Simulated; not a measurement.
All numbers below come from DFT PBE, scalar-relativistic, plane waves, PAW. All cells share a 420 eV cutoff and Γ-centred k meshes spaced at most about 0.3 Å⁻¹ (about 0.25 or finer for metals, 2π included). No spin polarisation.

Temperature and zero-point effects are left out.

Question: Which of these relaxed structures of Te2Pd3 is the lowest in energy?
A.

```cif
data_structure
_symmetry_space_group_name_H-M 'P6/mmm'
_symmetry_Int_Tables_number 191
_cell_length_a 5.1672
_cell_length_b 5.1672
_cell_length_c 6.2362
_cell_angle_alpha 90.000
_cell_angle_beta 90.000
_cell_angle_gamma 120.000
_cell_volume 144.20
loop_
_atom_site_label
_atom_site_type_symbol
_atom_site_symmetry_multiplicity
_atom_site_Wyckoff_symbol
_atom_site_fract_x
_atom_site_fract_y
_atom_site_fract_z
_atom_site_occupancy
Te1 Te 2 e 0.00000 0.00000 0.25046 1
Pd1 Pd 3 g 0.50000 0.00000 0.50000 1
```

B.

```cif
data_structure
_symmetry_space_group_name_H-M 'I4/mmm'
_symmetry_Int_Tables_number 139
_cell_length_a 5.2832
_cell_length_b 5.2832
_cell_length_c 8.4596
_cell_angle_alpha 90.000
_cell_angle_beta 90.000
_cell_angle_gamma 90.000
_cell_volume 236.13
loop_
_atom_site_label
_atom_site_type_symbol
_atom_site_symmetry_multiplicity
_atom_site_Wyckoff_symbol
_atom_site_fract_x
_atom_site_fract_y
_atom_site_fract_z
_atom_site_occupancy
Te1 Te 4 e 0.50000 0.50000 0.30806 1
Pd1 Pd 4 d 0.00000 0.50000 0.25000 1
Pd2 Pd 2 b 0.50000 0.50000 0.00000 1
```

C.

```cif
data_structure
_symmetry_space_group_name_H-M 'P6/mmm'
_symmetry_Int_Tables_number 191
_cell_length_a 5.0330
_cell_length_b 5.0330
_cell_length_c 5.2612
_cell_angle_alpha 90.000
_cell_angle_beta 90.000
_cell_angle_gamma 120.000
_cell_volume 115.42
loop_
_atom_site_label
_atom_site_type_symbol
_atom_site_symmetry_multiplicity
_atom_site_Wyckoff_symbol
_atom_site_fract_x
_atom_site_fract_y
_atom_site_fract_z
_atom_site_occupancy
Te1 Te 2 d 0.33333 0.66667 0.50000 1
Pd1 Pd 1 a 0.00000 0.00000 0.00000 1
Pd2 Pd 2 c 0.33333 0.66667 0.00000 1
```

Answer: B. The next of these, A, lies 230 meV/atom higher. Forms: B I4/mmm; A P6/mmm; C P6/mmm. Counting Te atoms around Pd (those within 1.25 times the shortest such distance or 1.15 times the sum of covalent radii; the shortest distance is added where it exceeds 1.18 times the sum of covalent radii; a slash parts the counts of unlike sites): B has Pd 2/4; A has Pd 4; C has Pd 2/12 from 3.9 Å. C holds Te–Te nets (shortest 2.91 Å) (bonds between like non-metal atoms; other contacts aren't counted). All come from invented guesses. The lowest form computed isn't among them: it has space group Cmcm (No. 63), 20.2 Å³/atom, is reached from a Materials Project cell and lies 0.34 eV/atom below the best shown.

The k mesh leaves some 4 meV/atom of noise in the energy of each metallic cell. Spin–orbit coupling, which can matter for Te, is left out. Cells relaxed within their symmetry can be saddle points. Some structure types and database cells were kept out of the candidates from the start, so a known form may be missing.
